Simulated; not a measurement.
Level of theory: DFT PBE, scalar-relativistic, plane waves, PAW. All cells share a 420 eV cutoff and Γ-centred k meshes spaced at most about 0.3 Å⁻¹ (about 0.25 or finer for metals, 2π included). Spin is collinear in cells that carry moments; the others ran without spin or lost their moments.

Temperature and zero-point effects are left out.

Two forms of Mn3AlN were relaxed alike.

A. (parallel moments up to 0.9 μB)

```
Al Mn N
1.0
     3.76191    0.00000    0.00000
     0.00000    3.76191    0.00000
     0.00000    0.00000    3.76191
Al Mn N
1 3 1
Direct
  0.50000 0.50000 0.50000
  0.50000 0.00000 0.00000
  0.00000 0.50000 0.00000
  0.00000 0.00000 0.50000
  0.00000 0.00000 0.00000
```

B. (no moments)

```
Mn Al N
1.0
     2.15855    1.24624    4.44947
    -2.15855    1.24624    4.44947
     0.00000   -2.49248    4.44947
Mn Al N
3 1 1
Direct
  0.00000 0.00000 0.50000
  0.50000 0.00000 0.00000
  0.00000 0.50000 0.00000
  0.00000 0.00000 0.00000
  0.50000 0.50000 0.50000
```

Question: Which is lower in energy, and by how much?

Answer: A is lower, by 1.21 eV/atom. A has the antiperovskite type, space group Pm-3m (No. 221), 10.6 Å³/atom and no gap on its mesh; B has space group R-3m (No. 166), 14.4 Å³/atom and no gap. Their magnetic states differ too, which can make part of the margin. The denser one is the lower, and pressure would at first widen the difference. In A, Al has 12 Mn at 2.66 Å; around Mn lie 2 N at 1.88 Å, 4 Al at 2.66 Å and 8 Mn at 2.66 Å; N has 6 Mn at 1.88 Å. In B, Mn is surrounded by 2 N at 2.16 Å, 4 Mn at 2.16 Å and 2 Al at 2.55 Å; around Al lie 6 Mn at 2.55 Å; N is surrounded by 6 Mn at 2.16 Å. Origin: A, reached from a Materials Project cell; B, invented.

The magnetic state reached may not be the lowest. Cells relaxed within their symmetry can be saddle points. Some candidate types were left out of the draw beforehand, so a known form may be missing.
